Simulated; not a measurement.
The system is TiNi.

```xyz
2
Lattice="2.9881 0.0000 0.0000 0.0000 2.9881 0.0000 0.0000 0.0000 2.9881" Properties=species:S:1:pos:R:3 pbc="T T T"
Ni    0.0000    0.0000    0.0000
Ti    1.4940    1.4940    1.4940
```

The cell comes from a database or a generator and needn't be the stable form of this composition.

Base run:

* Program: an electronic-structure code
* Functional: PBE
* Potentials or basis: built-in PAW
* Cutoff: 420 eV (not typed: the program's choice for these potentials)
* k mesh: 8 × 8 × 8
* Occupations: fermi-dirac, width 0.05 eV
* Spin: collinear spin, ferromagnetic start
* Starting moments: [1.25, 1.25] μB
* Fixed moment: 2.5 μB

Its results: pressure 10.3 GPa; site moments Ni +0.94; Ti +1.04 μB.

Task: After a change of settings the same cell gave: pressure 4.1 GPa; site moments Ni +0.18; Ti +0.24 μB. Which change was it?
A. fixed moment from 2.5 μB to 0.5 μB; moments at the start from [1.25, 1.25] to [0.25, 0.25]
B. fixed moment from 2.5 μB to 3 μB; moments at the start from [1.25, 1.25] to [1.5, 1.5]
C. fixed moment from 2.5 μB to 1.5 μB; moments at the start from [1.25, 1.25] to [0.75, 0.75]
D. fixed moment from 2.5 μB to 4 μB; moments at the start from [1.25, 1.25] to [2.0, 2.0]

Result: A.

Caveats: the total moment is fixed, so each spin has its own Fermi level; the thresholds are loose for stress.

Time and hardware: 7 timed runs behind this (PBE single point; inputs of 2 atoms) took 1.9 to 2.5 s of wall time each (median 2.2 s), on 2 threads of Intel Xeon Platinum 8488C (Sapphire Rapids). Launch command: `dft run input.yaml --threads 2 --pin off --max-ram 5632MiB --backend cpu --events-out ev --progress --plain --runs-dir out`. The hosts were shared, so the times are rough. The program was a development build.
